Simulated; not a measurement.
# SnS: the cost of one run

Method: DFT PBEsol, scalar-relativistic, plane waves, PAW.

1 further run of the same task is left out (set aside as unsound or not needed).

## 1. Starting point

Symmetry: Fm-3m, No. 225, cubic system. Conventional cell: a = 5.800 Å, b = 5.800 Å, c = 5.800 Å, α = 90.00°, β = 90.00°, γ = 90.00°. Sn (site symmetry m-3m) has 6 S at 2.90 Å as nearest neighbours. Around S (site symmetry m-3m) lie 6 Sn at 2.90 Å.

Structure file:

```cif
data_structure
_symmetry_space_group_name_H-M 'P 1'
_symmetry_Int_Tables_number 1
_cell_length_a 4.1012
_cell_length_b 4.1012
_cell_length_c 4.1012
_cell_angle_alpha 60.000
_cell_angle_beta 60.000
_cell_angle_gamma 60.000
_cell_volume 48.78
loop_
_atom_site_label
_atom_site_type_symbol
_atom_site_fract_x
_atom_site_fract_y
_atom_site_fract_z
_atom_site_occupancy
Sn1 Sn 0.50000 0.50000 0.50000 1
S1 S 0.00000 0.00000 0.00000 1
```

The structure comes from the Crystallography Open Database.

## 2. A distortion that keeps the symmetry

What differs from the listed cell: strain xx, yy, zz, yz, xz, xy = -2.6, -2.6, -2.6, +0.0, +0.0, +0.0 %.

Contents of input.yaml:

```yaml
crystal:
  lattice:
    - [0.0, 2.82315, 2.82315]
    - [2.82315, 0.0, 2.82315]
    - [2.82315, 2.82315, 0.0]
  atoms:
    - { symbol: Sn, position: [0.5, 0.5, 0.5] }
    - { symbol: S, position: [0.0, 0.0, 0.0] }
basis:
  ecutwfc: 420
kpoints:
  mp_grid: { grid: [8, 8, 8] }
hamiltonian:
  xc: pbesol
scf:
  occupations: { method: gaussian, width: 0.02 }
output:
  forces: true
  stress: true
  eigenvalues: true
```

The run is started by

```sh
> dft run input.yaml --threads 1 --pin off --max-ram 1331MiB --backend cpu --events-out ev --progress --plain --runs-dir out
```

Q: Estimate wall time and peak memory on 1 thread of an x86-64 CPU, shared host.

About 3.4 s, with a peak of 0.33 GiB.
